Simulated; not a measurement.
TaSeS: how the k-point mesh moves the results

Method: DFT r2SCAN, scalar-relativistic, plane waves, PAW.

```
CELL_PARAMETERS angstrom
3.43333 0.00000 0.00000
-1.71666 2.97335 0.00000
0.00000 0.00000 6.39995
ATOMIC_POSITIONS crystal
Ta 0.00000 0.00000 0.01060
Se 0.66667 0.33333 0.74391
S 0.33333 0.66667 0.24549
```

```json
{
 "plane-wave cutoff": "500 eV",
 "occupation rule": "Gaussian smearing, 0.1 eV",
 "spin treatment": "unpolarised"
}
```

The atoms are held and the k-point mesh is swept. Energies are extrapolated to zero smearing and count from the reference run, 15×15×8. The cell isn't necessarily relaxed at this level. The meshes are Γ-centred. Spin–orbit coupling is left out. Pressure is positive in compression.

```tsv
mesh	ΔE (meV/atom)	P (GPa)	largest change of a force component (eV/Å)	irreducible points
3×3×1	46.8	-2.12	0.431	3
3×3×2	36.4	-2.33	0.238	6
6×6×2	12.9	-1.72	0.073	14
6×6×4	12.7	-1.69	0.072	24
9×9×4	?	?	?	?
12×12×6	-0.31	-1.88	0.017	100
15×15×6	?	?	?	?
15×15×8	0.00	-1.90	0.000	192
```

Q: Fill in the withheld rows.

A: The withheld rows:

```tsv
mesh	ΔE (meV/atom)	P (GPa)	largest change of a force component (eV/Å)	irreducible points
9×9×4	1.46	-1.83	0.014	43
15×15×6	0.01	-1.90	0.002	146
```

Time and hardware: 8 timed runs behind this (r2SCAN single point; inputs of 3 atoms) took 2 to 34 s of wall time each (median 6.2 s), on 2 threads (processor not recorded). The program was a development build.
